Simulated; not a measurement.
# ZrO2: interstitial Li

What does interstitial Li do to the electrons of ZrO2 (P4_2/nmc host)? The defect is relaxed in a supercell and its densities are compared with the perfect crystal's.

Method: DFT PBE, scalar-relativistic, plane waves, PAW.

## Step 1: The system as given

It takes space group P4_2/nmc (No. 137, tetragonal). The conventional cell has a = 3.596 Å, b = 3.596 Å, c = 5.177 Å, α = 90.00°, β = 90.00°, γ = 90.00°. Zr (site symmetry -4m2) has 8 O at 2.08 to 2.37 Å in its first shell of neighbours. O (site symmetry 2mm) is surrounded by 4 Zr at 2.08 to 2.37 Å.

Structure file:

```cif
data_structure
_symmetry_space_group_name_H-M 'P4_2/nmc:1'
_symmetry_Int_Tables_number 137
_cell_length_a 3.5961
_cell_length_b 3.5961
_cell_length_c 5.1770
_cell_angle_alpha 90.000
_cell_angle_beta 90.000
_cell_angle_gamma 90.000
_cell_volume 66.95
loop_
_atom_site_label
_atom_site_type_symbol
_atom_site_symmetry_multiplicity
_atom_site_Wyckoff_symbol
_atom_site_fract_x
_atom_site_fract_y
_atom_site_fract_z
_atom_site_occupancy
Zr1 Zr 2 a 0.00000 0.00000 0.00000 1
O1 O 4 d 0.00000 0.50000 0.20300 1
```

The runs take a perfect supercell of 48 atoms; the defect goes to fractional position (0.750, 0.250, 0.500).

## Step 2: The perfect supercell

Input file input.yaml:

```yaml
crystal:
  lattice:
    - [3.5961, -3.5961, -5.177]
    - [3.5961, -3.5961, 5.177]
    - [-7.1922, -7.1922, 0.0]
  atoms:
    - { symbol: Zr, position: [0.0, 0.0, 0.0] }
    - { symbol: Zr, position: [0.5, 0.5, 0.0] }
    - { symbol: Zr, position: [0.75, 0.75, 0.75] }
    - { symbol: Zr, position: [0.25, 0.25, 0.75] }
    - { symbol: Zr, position: [0.5, 0.5, 0.5] }
    - { symbol: Zr, position: [0.0, 0.0, 0.5] }
    - { symbol: Zr, position: [0.25, 0.25, 0.25] }
    - { symbol: Zr, position: [0.75, 0.75, 0.25] }
    - { symbol: Zr, position: [0.75, 0.25, 0.75] }
    - { symbol: Zr, position: [0.25, 0.75, 0.75] }
    - { symbol: Zr, position: [0.5, 0.0, 0.5] }
    - { symbol: Zr, position: [0.0, 0.5, 0.5] }
    - { symbol: Zr, position: [0.25, 0.75, 0.25] }
    - { symbol: Zr, position: [0.75, 0.25, 0.25] }
    - { symbol: Zr, position: [0.0, 0.5, 0.0] }
    - { symbol: Zr, position: [0.5, 0.0, 0.0] }
    - { symbol: O, position: [0.7735, 0.9765, 0.875] }
    - { symbol: O, position: [0.2735, 0.4765, 0.875] }
    - { symbol: O, position: [0.5235, 0.7265, 0.625] }
    - { symbol: O, position: [0.0235, 0.2265, 0.625] }
    - { symbol: O, position: [0.2735, 0.4765, 0.375] }
    - { symbol: O, position: [0.7735, 0.9765, 0.375] }
    - { symbol: O, position: [0.0235, 0.2265, 0.125] }
    - { symbol: O, position: [0.5235, 0.7265, 0.125] }
    - { symbol: O, position: [0.5235, 0.2265, 0.875] }
    - { symbol: O, position: [0.0235, 0.7265, 0.875] }
    - { symbol: O, position: [0.2735, 0.9765, 0.625] }
    - { symbol: O, position: [0.7735, 0.4765, 0.625] }
    - { symbol: O, position: [0.0235, 0.7265, 0.375] }
    - { symbol: O, position: [0.5235, 0.2265, 0.375] }
    - { symbol: O, position: [0.7735, 0.4765, 0.125] }
    - { symbol: O, position: [0.2735, 0.9765, 0.125] }
    - { symbol: O, position: [0.9765, 0.2735, 0.875] }
    - { symbol: O, position: [0.4765, 0.7735, 0.875] }
    - { symbol: O, position: [0.7265, 0.0235, 0.625] }
    - { symbol: O, position: [0.2265, 0.5235, 0.625] }
    - { symbol: O, position: [0.4765, 0.7735, 0.375] }
    - { symbol: O, position: [0.9765, 0.2735, 0.375] }
    - { symbol: O, position: [0.2265, 0.5235, 0.125] }
    - { symbol: O, position: [0.7265, 0.0235, 0.125] }
    - { symbol: O, position: [0.7265, 0.5235, 0.875] }
    - { symbol: O, position: [0.2265, 0.0235, 0.875] }
    - { symbol: O, position: [0.4765, 0.2735, 0.625] }
    - { symbol: O, position: [0.9765, 0.7735, 0.625] }
    - { symbol: O, position: [0.2265, 0.0235, 0.375] }
    - { symbol: O, position: [0.7265, 0.5235, 0.375] }
    - { symbol: O, position: [0.9765, 0.7735, 0.125] }
    - { symbol: O, position: [0.4765, 0.2735, 0.125] }
basis:
  ecutwfc: 420
  fft_grid_basis: typed
kpoints:
  mp_grid: { grid: [2, 2, 1] }
hamiltonian:
  xc: pbe
  pseudopotentials: { kind: paw }
scf:
  occupations: { method: gaussian, width: 0.05 }
output:
  forces: true
  stress: false
  eigenvalues: true
  bader: false
  write_density: true
  volumetric_format: npy
```

On the command line:

```bash
$ dft run input.yaml --threads 4 --pin off --max-ram 10240MiB --backend cpu --events-out ev --progress --plain --runs-dir out
```

Standard output (excerpt; [...] marks lines left out):

```text
Warning: RAYON_NUM_THREADS=4 ignored (pool sized by the plan → 4); use --threads N
[...]
Pseudopotentials: kind: paw
Pseudopotential: Zr, paw, valence charge 12, recommended cutoff 420 eV (normal), Zr.paw
Pseudopotential: O, paw, valence charge 6, recommended cutoff 420 eV (normal), O.paw
Functional definition: PBE
[...]
Crystal: 48 atoms, lattice volume = 535.589 Å³
Basis set: ecut = 420 eV, 10397 PW (Γ), exchange–correlation on 100×100×144 points (8 copies of the dense FFT grid, shifted against one another)
Bands: 240, of which v1, the nominal top of the filled ones, is band 192 counted from 1 (191 counted from 0)
Symmetry: 64 space group operations
[...]
SCF iter   6: F=-85182.297639 eV  HF=-85182.297639 eV  |F-HF|=6.27e-8  |Δ(HF+E_count)|=   5.01e-7  Δρ=6.40e-6  dr2=7.74e-8  ethr=2.60e-11  ⟨swp⟩=8.0  Hψ=2547  notcnv=0
[...]
SCF converged after 6 iterations
Free energy (F): -85182.297639 eV
[...]
E sigma→0 (E₀):  -85182.297639 eV
Fermi energy:    13.322618 eV
[...]
--- Forces (eV/Å), atoms counted from 1 ---
  atom   1  Zr    -0.00000000    -0.00000000     0.00000000
  atom   2  Zr    -0.00000000     0.00000000    -0.00000000
  atom   3  Zr    -0.00000000     0.00000000     0.00000000
  atom   4  Zr    -0.00000000    -0.00000000     0.00000000
  atom   5  Zr    -0.00000000    -0.00000000    -0.00000000
  atom   6  Zr    -0.00000000    -0.00000000    -0.00000000
  atom   7  Zr    -0.00000000    -0.00000000    -0.00000000
  atom   8  Zr    -0.00000000    -0.00000000     0.00000000
[...]
--- Band table (eV) ---
[...]
```

Run time: 5.8 s. Hardware: 4 threads of Arm Neoverse V1, shared host; peak memory 2 GiB.

## Step 3: Relaxing the defect cell

Atoms within 3.2 Å of the site are nudged at random by about 0.03 Å, and the nearest get small starting moments, so that symmetry and spin can break.

Input file input.yaml:

```yaml
crystal:
  lattice:
    - [3.5961, -3.5961, -5.177]
    - [3.5961, -3.5961, 5.177]
    - [-7.1922, -7.1922, 0.0]
  atoms:
    - { symbol: Zr, position: [0.0, 0.0, 0.0] }
    - { symbol: Zr, position: [0.5, 0.5, 0.0] }
    - { symbol: Zr, position: [0.75, 0.75, 0.75] }
    - { symbol: Zr, position: [0.25, 0.25, 0.75] }
    - { symbol: Zr, position: [0.4913283935, 0.4972624581, 0.4980747193] }
    - { symbol: Zr, position: [0.0030080257, 0.0016361884, 0.5038202079] }
    - { symbol: Zr, position: [0.25, 0.25, 0.25] }
    - { symbol: Zr, position: [0.75, 0.75, 0.25] }
    - { symbol: Zr, position: [0.7448009467, 0.2541454932, 0.7517937182] }
    - { symbol: Zr, position: [0.25, 0.75, 0.75] }
    - { symbol: Zr, position: [0.5002273918, 0.0041454533, 0.5001275879] }
    - { symbol: Zr, position: [0.0004573618, 0.5000801504, 0.5008995125] }
    - { symbol: Zr, position: [0.25, 0.75, 0.25] }
    - { symbol: Zr, position: [0.7548155669, 0.2442173116, 0.2483119991] }
    - { symbol: Zr, position: [0.0, 0.5, 0.0] }
    - { symbol: Zr, position: [0.5, 0.0, 0.0] }
    - { symbol: O, position: [0.7735, 0.9765, 0.875] }
    - { symbol: O, position: [0.2735, 0.4765, 0.875] }
    - { symbol: O, position: [0.5235, 0.7265, 0.625] }
    - { symbol: O, position: [0.0234273617, 0.2227530729, 0.6254167075] }
    - { symbol: O, position: [0.2735, 0.4765, 0.375] }
    - { symbol: O, position: [0.7744337307, 0.9813734329, 0.3734841954] }
    - { symbol: O, position: [0.0235, 0.2265, 0.125] }
    - { symbol: O, position: [0.5235, 0.7265, 0.125] }
    - { symbol: O, position: [0.5235, 0.2265, 0.875] }
    - { symbol: O, position: [0.0235, 0.7265, 0.875] }
    - { symbol: O, position: [0.2735, 0.9765, 0.625] }
    - { symbol: O, position: [0.7766506791, 0.4764180539, 0.6242535311], spin: 0.5 }
    - { symbol: O, position: [0.0235, 0.7265, 0.375] }
    - { symbol: O, position: [0.5218289505, 0.2310234241, 0.3731787981], spin: 0.5 }
    - { symbol: O, position: [0.7735, 0.4765, 0.125] }
    - { symbol: O, position: [0.2735, 0.9765, 0.125] }
    - { symbol: O, position: [0.9765, 0.2735, 0.875] }
    - { symbol: O, position: [0.4765, 0.7735, 0.875] }
    - { symbol: O, position: [0.7286113508, 0.0272749434, 0.6243083564], spin: 0.5 }
    - { symbol: O, position: [0.2265, 0.5235, 0.625] }
    - { symbol: O, position: [0.4765, 0.7735, 0.375] }
    - { symbol: O, position: [0.9816371909, 0.2641075684, 0.3766682381], spin: 0.5 }
    - { symbol: O, position: [0.2265, 0.5235, 0.125] }
    - { symbol: O, position: [0.7265, 0.0235, 0.125] }
    - { symbol: O, position: [0.7265, 0.5235, 0.875] }
    - { symbol: O, position: [0.2265, 0.0235, 0.875] }
    - { symbol: O, position: [0.4764412866, 0.2786110959, 0.6235995425] }
    - { symbol: O, position: [0.9765, 0.7735, 0.625] }
    - { symbol: O, position: [0.2265, 0.0235, 0.375] }
    - { symbol: O, position: [0.7236767376, 0.5279677429, 0.3712635268] }
    - { symbol: O, position: [0.9765, 0.7735, 0.125] }
    - { symbol: O, position: [0.4765, 0.2735, 0.125] }
    - { symbol: Li, position: [0.757036345, 0.2485406424, 0.4967607679], spin: 0.5 }
magnetization:
  spin_polarized: true
basis:
  ecutwfc: 420
  fft_grid_basis: typed
kpoints:
  mp_grid: { grid: [2, 2, 1] }
hamiltonian:
  xc: pbe
  pseudopotentials: { kind: paw }
scf:
  occupations: { method: gaussian, width: 0.05 }
output:
  forces: true
  stress: false
  eigenvalues: false
  bader: false
  write_density: false
  volumetric_format: npy
  populations: true
relax:
  adjacent_minimum: "off"
  max_steps: 30
  f_tol: 0.05
```

On the command line:

```bash
$ dft run input.yaml --threads 4 --pin off --max-ram 10240MiB --backend cpu --events-out ev --progress --plain --runs-dir out
```

Standard output:

```text
settings of this run that can trade accuracy for cost: output.eigenvalues: false. Do not mix this run's numbers with those of runs without the same settings; the input reference describes each key
Warning: RAYON_NUM_THREADS=4 ignored (pool sized by the plan → 4); use --threads N
Engine: dft, aarch64-unknown-linux-gnu
[... 3 set-up lines as earlier in the session ...]
Pseudopotential: Li, paw, valence charge 3, recommended cutoff 420 eV (normal), Li.paw
[... 1 set-up line as earlier in the session ...]
  parameter kappa = 0.804
  parameter beta = 0.06672455060314922
  exchange = pbe_x(kappa = kappa, mu = beta*pi^2/3)
  correlation = pbe_c(beta = beta)
Crystal: 49 atoms, lattice volume = 535.589 Å³
Basis set: ecut = 420 eV, 10397 PW (Γ), exchange–correlation on 100×100×144 points (8 copies of the dense FFT grid, shifted against one another)
Bands: 244, of which v1, the nominal top of the filled ones, is band 194 counted from 1 (193 counted from 0)
Symmetry: 1 space group operations
Space group: P1 (ITA 1), of the structure as read, at distance tolerance 8.1e-5 Å
Magnetic group: BNS 1.1 (UNI 1), of the structure as read, at distance tolerance 8.1e-5 Å
k-points: 4
Non-local potential: Zr, projectors of the file, l = 0: 3, l = 1: 2, l = 2: 2, l = 3: 2
Non-local potential: O, projectors of the file, l = 0: 2, l = 1: 2, l = 2: 1
Non-local potential: Li, projectors of the file, l = 0: 3, l = 1: 2, l = 2: 1
PAW form: soft (Blöchl's): semilocal exchange-correlation on the pseudo side does not see the compensation charge
PAW one-centre angular grid: Zr, 590 points (default); XC on 64 Gauss nodes
PAW one-centre angular grid: O, 110 points (default); XC on 64 Gauss nodes
PAW one-centre angular grid: Li, 110 points (default); XC on 64 Gauss nodes
Initial density: superposition of atomic densities (chi_scale 0.1, normalization cell, long waves kept (reshape's long-wave potential 0.16 eV rms))
Starting moments: Σ|m| = 2.5 μB on 5 of 49 sites
Initial wavefunctions: pseudopotential atomic-orbital guess
Functional: x = pbe(κ = 0.804, μ = 0.2195149727645171), c = pbe(β = 0.06672455060314922)
SCF iter   1: F=—  HF=-85376.674056 eV  |F-HF|=—  |Δ(HF+E_count)|=         —  Δρ=3.25e-2 (↑3.25e-2 ↓3.01e-2)  dr2=1.99e1  dr2_m=5.78e-1  M=0.428 μB ∫|m|=0.670 μB  β_m=0.30  ethr=3.10e-3  ⟨swp⟩=5.9  Hψ=7301  notcnv=0  defer=89
Mixer restart at iter 1: flushing history
preconditioner: auto → Kerker (q_TF=auto, 2.584 Å⁻¹)  [metal: Δε(μ)=0.038 eV  Ē_g=11.402 eV  σ=0.050 eV  W_gap=0.39  n_scr=144 (ndim 8)  ℏωp=25.7 eV  f_vac=0.000  D(μ)=9.62/eV (n_scr^D=48)]
spin=Collinear: Kerker preconditioning applied to the charge; magnetization (m = ρ↑ − ρ↓) channel mixes plain (no charge-response kernel on spin).
SCF iter   2: F=—  HF=-85377.793465 eV  |F-HF|=—  |Δ(HF+E_count)|=    1.12e0  Δρ=2.32e-2 (↑2.22e-2 ↓2.32e-2)  dr2=1.08e1  dr2_m=3.43e-1  M=0.335 μB ∫|m|=0.548 μB  β_m=0.60  ethr=3.10e-3  ⟨swp⟩=2.0  Hψ=2306  notcnv=0  defer=197
preconditioner: auto → Resta (q_TF=auto, 2.584 Å⁻¹)  ε∞=6.1  [insulator: Δε(μ)=0.088 eV  Ē_g=11.336 eV  σ=0.050 eV  W_gap=0.55  n_scr=144 (ndim 8)  ℏωp=25.7 eV  f_vac=0.000  D(μ)=8.70/eV (n_scr^D=36)  ε∞_Penn≈6.1]
spin=Collinear: Resta preconditioning applied to the charge; magnetization (m = ρ↑ − ρ↓) channel mixes plain (no charge-response kernel on spin).
SCF iter   3: F=—  HF=-85384.119068 eV  |F-HF|=—  |Δ(HF+E_count)|=    6.33e0  Δρ=8.71e-3 (↑8.71e-3 ↓7.90e-3)  dr2=1.87e0  dr2_m=2.66e-2  M=0.222 μB ∫|m|=0.289 μB  β_m=0.66  ethr=2.78e-3  ⟨swp⟩=2.0  Hψ=2909  notcnv=0  defer=336
SCF iter   4: F=—  HF=-85383.957958 eV  |F-HF|=—  |Δ(HF+E_count)|=   1.61e-1  Δρ=4.00e-3 (↑4.00e-3 ↓3.59e-3)  dr2=3.31e-1  dr2_m=1.52e-3  M=0.252 μB ∫|m|=0.277 μB  β_m=0.72  ethr=4.83e-4  ⟨swp⟩=3.0  Hψ=3037  notcnv=0  defer=294
[... 114 lines left out ...]
    - { symbol: O, position: [0.03125910415984004, 0.22640358003748454, 0.6275493496964275] }
    - { symbol: O, position: [0.265843247926501, 0.4675784849287096, 0.37829344523742126] }
    - { symbol: O, position: [0.774075321811449, 0.969163882882882, 0.3720019247482166] }
    - { symbol: O, position: [0.02109826105131335, 0.22456319201842231, 0.13209118161980474] }
    - { symbol: O, position: [0.522013155310918, 0.7280430756974257, 0.12356911612295718] }
    - { symbol: O, position: [0.5234107316641653, 0.22762546438334816, 0.8818564264310365] }
    - { symbol: O, position: [0.01876555728130408, 0.7273254337219321, 0.8735655887324525] }
    - { symbol: O, position: [0.26834142112421305, 0.9684904105172241, 0.6273376680684655] }
    - { symbol: O, position: [0.7701950415956563, 0.4579135128422772, 0.6147114136469973] }
    - { symbol: O, position: [0.03194725342149213, 0.7319873473975438, 0.37226818203955464] }
    - { symbol: O, position: [0.5425788143950038, 0.2302019605630108, 0.3850617853039175] }
    - { symbol: O, position: [0.772877972409057, 0.47697926448282735, 0.1179164521034679] }
    - { symbol: O, position: [0.2731388357703991, 0.9816760986073331, 0.12613964858756332] }
    - { symbol: O, position: [0.9769215198084904, 0.2726849299436785, 0.881878281581608] }
    - { symbol: O, position: [0.48157966993604173, 0.7729127715119437, 0.8736003648106928] }
    - { symbol: O, position: [0.7301411814424528, 0.04269163353851796, 0.6144945084979138] }
    - { symbol: O, position: [0.23193694452496577, 0.5320468947858608, 0.6273653239298396] }
    - { symbol: O, position: [0.4683992225178017, 0.7684199692589528, 0.3722890318906346] }
    - { symbol: O, position: [0.9577262668240052, 0.27027376745754267, 0.385093462654432] }
    - { symbol: O, position: [0.22724634471986385, 0.5186635569457212, 0.1262003154458311] }
    - { symbol: O, position: [0.7275388790291217, 0.02335801709224855, 0.11776600564086476] }
    - { symbol: O, position: [0.7247664305388334, 0.5210866269251081, 0.8676946062627358] }
    - { symbol: O, position: [0.22817131328506898, 0.02207127550892299, 0.8761664869451449] }
    - { symbol: O, position: [0.46905788155182504, 0.2741210586006029, 0.627536678056374] }
    - { symbol: O, position: [0.9675093105103231, 0.7659501882637404, 0.6213557528757111] }
    - { symbol: O, position: [0.2344582439212839, 0.032887130051588054, 0.3782636843448701] }
    - { symbol: O, position: [0.7263221325511077, 0.5313558421361594, 0.37224586665913356] }
    - { symbol: O, position: [0.9783548534668203, 0.7722485700622441, 0.12352897335224067] }
    - { symbol: O, position: [0.47929681806044183, 0.2756969180441505, 0.1320693409394576] }
    - { symbol: Li, position: [0.7500906411128704, 0.2503762081209827, 0.499855786795751] }
--- Löwdin populations: 49 sites ---
  site symbol       q [e]    m [muB]
     0     Zr     10.5875     0.0000
     1     Zr     10.5875     0.0000
     2     Zr     10.5654     0.0000
     3     Zr     10.5791    -0.0000
     4     Zr     10.6127    -0.0000
     5     Zr     10.6124    -0.0000
     6     Zr     10.5653     0.0000
     7     Zr     10.5790    -0.0000
     8     Zr     10.5907     0.0000
     9     Zr     10.5799     0.0000
    10     Zr     10.5993     0.0000
    11     Zr     10.5995    -0.0000
    12     Zr     10.5798     0.0000
    13     Zr     10.5906     0.0000
    14     Zr     10.5764     0.0000
    15     Zr     10.5765     0.0000
    16      O      6.6657     0.0000
    17      O      6.6793    -0.0000
    18      O      6.6620     0.0000
    19      O      6.6841    -0.0000
    20      O      6.6620     0.0000
    21      O      6.6841    -0.0000
    22      O      6.6656     0.0000
    23      O      6.6794    -0.0000
    24      O      6.6664    -0.0000
    25      O      6.6628    -0.0000
    26      O      6.6598    -0.0000
    27      O      6.7382    -0.0000
    28      O      6.6598    -0.0000
    29      O      6.7381    -0.0000
    30      O      6.6665    -0.0000
    31      O      6.6628    -0.0000
    32      O      6.6663    -0.0000
    33      O      6.6627    -0.0000
    34      O      6.7380    -0.0000
    35      O      6.6597    -0.0000
    36      O      6.6598    -0.0000
    37      O      6.7380    -0.0000
    38      O      6.6628    -0.0000
    39      O      6.6662    -0.0000
    40      O      6.6655     0.0000
    41      O      6.6793    -0.0000
    42      O      6.6842    -0.0000
    43      O      6.6620    -0.0000
    44      O      6.6620     0.0000
    45      O      6.6841    -0.0000
    46      O      6.6793    -0.0000
    47      O      6.6656     0.0000
    48     Li      2.2983    -0.0000
  spilling = 0.004259 (of n_electrons = 387.000000)
settings of this run that can trade accuracy for cost: output.eigenvalues: false. Do not mix this run's numbers with those of runs without the same settings; the input reference describes each key
```

It took 2.4 min on 4 threads of Arm Neoverse V1, shared host; peak memory 2.9 GiB.

```
step  energy from step 1 (eV)  largest force component (eV/Å)
   1                    0.000                           2.228
   2                   -0.712                           0.989
   3                   -1.127                           0.236
   4                   -1.160                           0.068
   5                   -1.163                           0.027
```

[end of part 1 of 4]
